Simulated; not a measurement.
input.yaml for Mn3AsN

```yaml
crystal:
  lattice:
    - [0.0, 3.826193, 0.0]
    - [3.826193, 0.0, 0.0]
    - [0.0, 0.0, 3.826193]
  atoms:
    - { symbol: Mn, position: [0.5, 0.0, 0.0], spin: 1.41 }
    - { symbol: Mn, position: [0.0, 0.5, 0.0], spin: 1.41 }
    - { symbol: Mn, position: [0.0, 0.0, 0.5], spin: 1.41 }
    - { symbol: As, position: [0.5, 0.5, 0.5] }
    - { symbol: "N", position: [0.0, 0.0, 0.0] }
basis:
  ecutwfc: 420
kpoints:
  mp_grid: { kspacing: 1.1 }
hamiltonian:
  xc: pbe
  hubbard: { sites: [{ species: Mn, l: d, u_eff: 2.4 }] }
scf:
  occupations: { method: gaussian, width: 0.31 }
  lower_state_search: "off"
  max_iter: 95
output:
  forces: true
  stress: true
  eigenvalues: true
  populations: true
magnetization:
  spin_polarized: true
```

Command:

```bash
dft run input.yaml --threads 1 --pin off --max-ram 1331MiB --backend cpu --events-out ev --progress --plain --runs-dir out
```

Output, shortened (HF is the Harris–Foulkes energy, dr2 the density residual in eV):

```text
Mn: projections on atomic orbitals take those of the free atom [Ne] 3s2 3p6 3d5 4s2, of charge +0.00 (hamiltonian.pseudopotentials.projection_atoms); the dataset's partial waves leave at most 9.0e-7 of an orbital's norm unspanned inside its sphere
As: projections on atomic orbitals take those of the free atom [Ar] 3d10 4s2 4p3, of charge +0.00 (hamiltonian.pseudopotentials.projection_atoms); the dataset's partial waves leave at most 1.7e-6 of an orbital's norm unspanned inside its sphere
N: projections on atomic orbitals take those of the free atom [He] 2s2 2p3, of charge +0.00 (hamiltonian.pseudopotentials.projection_atoms); the dataset's partial waves leave at most 9.3e-9 of an orbital's norm unspanned inside its sphere
Pseudopotential: Mn, paw, valence charge 15, recommended cutoff 420 eV (normal)
Pseudopotential: As, paw, valence charge 15, recommended cutoff 420 eV (normal)
Pseudopotential: N, paw, valence charge 5, recommended cutoff 420 eV (normal)
Crystal: 5 atoms, lattice volume = 56.015 Å³
Basis set: ecut = 420 eV, 1045 PW (Γ), exchange–correlation on 54×54×54 points (8 copies of the dense FFT grid, shifted against one another)
Bands: 42, of which v1, the nominal top of the filled ones, is band 33 counted from 1 (32 counted from 0)
Symmetry: 48 space group operations
Space group: Pm-3m (ITA 221), of the structure as read, at distance tolerance 3.8e-5 Å
k-points: 4 of 8
Initial density: superposition of atomic densities
Starting moments: Σ|m| = 4.23 μB on 3 of 5 sites
SCF iter   1: HF=-16929.674405 eV  Δρ=1.20e-1 (↑1.20e-1 ↓3.58e-2) dr2=9.18e0  dr2_m=2.32e0  M=6.064 μB ∫|m|=6.200 μB
spin=Collinear: Kerker preconditioning applied to the charge; magnetization (m = ρ↑ − ρ↓) channel mixes plain (no charge-response kernel on spin).
SCF iter   2: HF=-16929.154178 eV  Δρ=3.52e-2 (↑3.52e-2 ↓3.43e-2) dr2=1.02e0  dr2_m=4.18e-1  M=6.874 μB ∫|m|=7.201 μB
SCF iter   3: HF=-16929.555369 eV  Δρ=2.98e-2 (↑2.98e-2 ↓2.14e-2) dr2=6.17e-1  dr2_m=2.42e-1  M=7.561 μB ∫|m|=7.994 μB
SCF iter   4: HF=-16929.915471 eV  Δρ=2.08e-2 (↑1.86e-2 ↓2.08e-2) dr2=3.93e-2  dr2_m=1.82e-1  M=8.240 μB ∫|m|=8.689 μB
   ...
SCF iter  13: HF=-16931.493667 eV  Δρ=9.23e-5 (↑7.82e-5 ↓9.23e-5) dr2=4.27e-6  dr2_m=2.72e-6  M=9.720 μB ∫|m|=10.320 μB
SCF iter  14: HF=-16931.493667 eV  Δρ=3.09e-5 (↑3.09e-5 ↓3.01e-5) dr2=5.56e-7  dr2_m=3.16e-7  M=9.720 μB ∫|m|=10.319 μB
SCF iter  15: F=-16931.493667 eV  HF=-16931.493667 eV  Δρ=1.02e-5 (↑1.02e-5 ↓8.54e-6) dr2=8.84e-8  dr2_m=2.61e-8  M=9.720 μB ∫|m|=10.319 μB
SCF 1 converged in 15 iterations: F = -16931.493667 eV  dr2 = 8.84e-8
SCF converged after 15 iterations
Magnetization: 9.7202 μB (37.3601 up, 27.6399 down)
Absolute magnetization: 10.3237 μB (∫|ρ↑−ρ↓|, with the PAW one-centre terms)
Per-site moments (μB) at R_I (Å): [(2.8172, 0.78915230625), (2.8172, 0.78915230625), (2.8172, 0.78915230625), (-0.1899, 1.1160), (0.0398, 0.78915230625)]
Free energy (F): -16931.493667 eV
E sigma→0 (E₀):  -16931.446960 eV
Entropy (-TS):   -0.093413 eV (-18.683 meV/atom)
Fermi energy:    18.464233 eV
--- Forces (eV/Å), atoms counted from 1 ---
  atom   1  Mn     0.00000000    -0.00000000     0.00000000
  atom   2  Mn     0.00000000    -0.00000000     0.00000000
  atom   3  Mn     0.00000000    -0.00000000     0.00000000
  atom   4  As    -0.00000000     0.00000000    -0.00000000
  atom   5  N      0.00000000     0.00000000    -0.00000000
--- Stress (GPa, compression-positive) ---
       29.746087       0.000000       0.000000
        0.000000      29.746087       0.000000
        0.000000       0.000000      29.746087
  P = ⅓ Tr σ = 29.7461 GPa (297.461 kbar)
```

These settings were drawn at random to show what each does; none of the numbers is a converged property of the crystal. Under a U the state reached may not be the lowest.

Cost: 4 of the runs behind this (inputs of 2 to 5 atoms) took 4 to 20 s of wall time each, on one thread (processor not recorded). For example: PBE single point, 20 s; PBE+U single point, 20 s. This isn't a like-for-like benchmark. The program was a development build.
